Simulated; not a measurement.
The following input was run with an electronic-structure code.

```yaml
crystal:
  lattice:
    - [3.5296807544, 0.0035983003, 0.0179915017]
    - [-1.7617241576, 3.0657138454, -0.0046953679]
    - [0.02747, 0.00758172, 5.43004984]
  atoms:
    - { symbol: Sn, position: [-0.0036180617, 0.0193375338, 0.0039934474] }
    - { symbol: S, position: [0.646297212, 0.2928612164, 0.2655108482] }
    - { symbol: S, position: [0.3573220244, 0.6877980407, 0.7304957044] }
basis:
  ecutwfc: 420
kpoints:
  mp_grid: { grid: [9, 9, 6] }
hamiltonian:
  xc: pbe
scf:
  occupations: { method: gaussian, width: 0.02 }
output:
  forces: true
  stress: true
  eigenvalues: true
```

Command:
```bash
dft run input.yaml --threads 1 --pin off --max-ram 1331MiB --backend cpu --events-out ev --progress --plain --runs-dir out
```

The calculation used DFT PBE, scalar-relativistic, plane waves, PAW.

Part of what the program printed, abridged:

```
Pseudopotentials: kind: paw
Pseudopotential: Sn, paw, valence charge 14, recommended cutoff 420 eV (normal)
Pseudopotential: S, paw, valence charge 6, recommended cutoff 420 eV (normal)
Functional definition: PBE
Crystal: 3 atoms, lattice volume = 58.791 Å³
Basis set: ecut = 420 eV, 1125 PW (Γ), exchange–correlation on 48×48×80 points (8 copies of the dense FFT grid, shifted against one another)
Bands: 17, of which v1, the nominal top of the filled ones, is band 13 counted from 1 (12 counted from 0)
Symmetry: 1 space group operations
Space group: P1 (ITA 1), of the structure as read, at distance tolerance 3.9e-5 Å
k-points: 244 of 486 (time reversal used)
Initial density: superposition of atomic densities (neutral atoms: chi_scale 0, normalization atom), corrected by the library's trained network
Initial wavefunctions: pseudopotential atomic-orbital guess
Functional: x = pbe(κ = 0.804, μ = 0.21951497), c = pbe(β = 0.06672455)
SCF iter   1: F=—  HF=-7828.908929 eV  |F-HF|=—  |Δ(HF+E_count)|=         —  Δρ=1.48e-3  dr2=1.56e-3  ethr=1.77e-3  ⟨swp⟩=6.4  Hψ=24961  notcnv=0
SCF iter   2: F=—  HF=-7828.907068 eV  |F-HF|=—  |Δ(HF+E_count)|=   1.86e-3  Δρ=8.74e-4  dr2=4.81e-4  ethr=6.01e-6  ⟨swp⟩=2.1  Hψ=9633  notcnv=0
SCF iter   3: F=—  HF=-7828.907141 eV  |F-HF|=—  |Δ(HF+E_count)|=   7.30e-5  Δρ=3.28e-4  dr2=3.97e-5  ethr=1.85e-6  ⟨swp⟩=2.0  Hψ=7323  notcnv=0
SCF iter   4: F=—  HF=-7828.907171 eV  |F-HF|=—  |Δ(HF+E_count)|=   2.99e-5  Δρ=1.55e-4  dr2=8.80e-6  ethr=1.53e-7  ⟨swp⟩=2.1  Hψ=6096  notcnv=0
SCF iter   5: F=—  HF=-7828.907174 eV  |F-HF|=—  |Δ(HF+E_count)|=   2.64e-6  Δρ=1.57e-5  dr2=2.33e-7  ethr=3.38e-8  ⟨swp⟩=2.0  Hψ=7311  notcnv=0
SCF iter   6: F=-7828.907174 eV  HF=-7828.907174 eV  |F-HF|=2.68e-8  |Δ(HF+E_count)|=   1.60e-7  Δρ=5.50e-6  dr2=1.88e-8  ethr=3.85e-10  ⟨swp⟩=6.1  Hψ=19211  notcnv=0
SCF 1 converged in 6 iterations: F = -7828.907174 eV  dr2 = 1.88e-8
SCF converged after 6 iterations
Free energy (F): -7828.907174 eV
Harris-Foulkes:  -7828.907174 eV  (|F-HF|=2.68e-8)
Internal energy: -7828.907174 eV  (E = F + TS)
E sigma→0 (E₀):  -7828.907174 eV
Fermi energy:    9.495272 eV
--- Per-component energies (eV) ---
  E_band       = -70.935166
  E_kinetic    = 407.021222
  E_local      = -1349.313794  (includes V_loc(G=0)·N_el)
  E_nonlocal   = 27.727325
  E_hartree    = 745.815338
  E_xc         = -577.331199
  E_vxc        = -272.328954  (∫ρ·V_xc dr)
  E_paw        = -5343.860394  (= ΣΔE_a)
  E_vpaw       = -375.671498  (= ΣTr[D̂ρ^β])
  E_aug_tail   = 0.000003  (compensation charges beyond the density's cutoff)
  E_ewald      = -1738.965676
  E_smearing   =  0.000000  (= −TS)
--- Forces (eV/Å), atoms counted from 1 ---
  atom   1  Sn     0.83109144    -0.66940898    -0.93172846
  atom   2  S     -0.46505552     1.00321890     1.28859078
  atom   3  S     -0.36605575    -0.33378898    -0.35686761
--- Stress (GPa, compression-positive) ---
       16.868786      -0.573659      -0.649515
       -0.573659      13.419078       3.564994
       -0.649515       3.564993      14.980263
  P = ⅓ Tr σ = 15.0894 GPa (150.894 kbar)
--- Band table (eV; the first three rows and the last of 244) ---
  k-point 0: bands = ["-12.4741", "-12.4609", "-12.3960", "-12.3623", "-12.3575", "-6.0390", "-3.4019", "2.2347", "7.4821", "8.0493", "8.1644", "8.3981", "8.9997", "11.0537", "12.2995", "14.0291", "14.7529"]
  k-point 1: bands = ["-12.4741", "-12.4609", "-12.3958", "-12.3624", "-12.3575", "-5.9663", "-3.5982", "2.6172", "7.4709", "8.0007", "8.1354", "8.3395", "8.4473", "11.5416", "12.3710", "13.9204", "14.5827"]
  k-point 2: bands = ["-12.4741", "-12.4608", "-12.3955", "-12.3624", "-12.3576", "-5.7887", "-3.9952", "3.5559", "6.8967", "7.4525", "7.9579", "8.3658", "8.4915", "12.1290", "12.5409", "13.7257", "14.2833"]
  k-point 243: bands = ["-12.5707", "-12.4263", "-12.4019", "-12.3406", "-12.3076", "-4.1857", "-2.6655", "1.6147", "3.7007", "5.2075", "5.7742", "7.7280", "8.2515", "10.9910", "13.5244", "14.4655", "15.4592"]
```

The run converged.

 The cell holds layers, and where no dispersion correction was added their binding is poorly described.

Time and hardware: the PBE single point behind this (3 atoms in its input) took 29 s of wall time on one thread (processor not recorded). The program was a development build.
